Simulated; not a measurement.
## LaAl2 under changes of volume

One of the cells (22.381 Å³/atom); the others are scaled copies at fixed shape and fractional positions:

```
La Al
1.0
     0.00000    4.06446    4.06446
     4.06446    0.00000    4.06446
     4.06446    4.06446    0.00000
La Al
2 4
Direct
  0.75000 0.75000 0.75000
  0.50000 0.50000 0.50000
  0.12500 0.12500 0.62500
  0.12500 0.62500 0.12500
  0.62500 0.12500 0.12500
  0.12500 0.12500 0.12500
```

The cell comes from a database or a generator and needn't be the stable form of this composition.

```yaml
Program: an electronic-structure code
Functional: PBE
Potentials_or_basis: built-in PAW
Cutoff: "420 eV (not typed: the program's choice for these potentials)"
k_mesh: 6 × 6 × 6
Occupations: fermi-dirac, width 0.05 eV
Spin: no spin polarisation
```

| volume (Å³/atom) | energy over the lowest point (meV/atom) | pressure (GPa) |
| --- | --- | --- |
| 21.039 | 22.73 | 5.2 |
| 21.486 | 10.72 | 3.5 |
| 21.934 | 3.28 | 1.9 |
| 22.381 | 0.00 | 0.5 |
| 22.829 | 0.51 | -0.8 |
| 23.277 | ? | ? |
| 23.724 | 11.58 | -3.1 |

Task: What does the run at 23.277 Å³/atom give?

Result: Energy over the lowest point 4.47 meV/atom; pressure -2.0 GPa.

Worked out: A Birch-Murnaghan fit of order 3 (a polynomial in V^(-2/3)) to the other rows has its minimum at 22.54 Å³/atom with B0 = V·E''(V) = 66 GPa and B' = 3.7. It gives 4.48 meV/atom at 23.277 Å³/atom, against the run's 4.47, and -dE/dV = -2.0 GPa, against -2.0.

Energies are extrapolated to zero smearing.

Time and hardware: 7 timed runs behind this (PBE single point; inputs of 6 atoms) needed 2 to 2.7 s of wall time each (median 2.2 s), on 2 threads of Arm Neoverse V1. Launch command: `dft run input.yaml --threads 2 --pin off --max-ram 5120MiB --backend cpu --events-out ev --progress --plain --runs-dir out`. The hosts were shared with other jobs. The program was a development build.
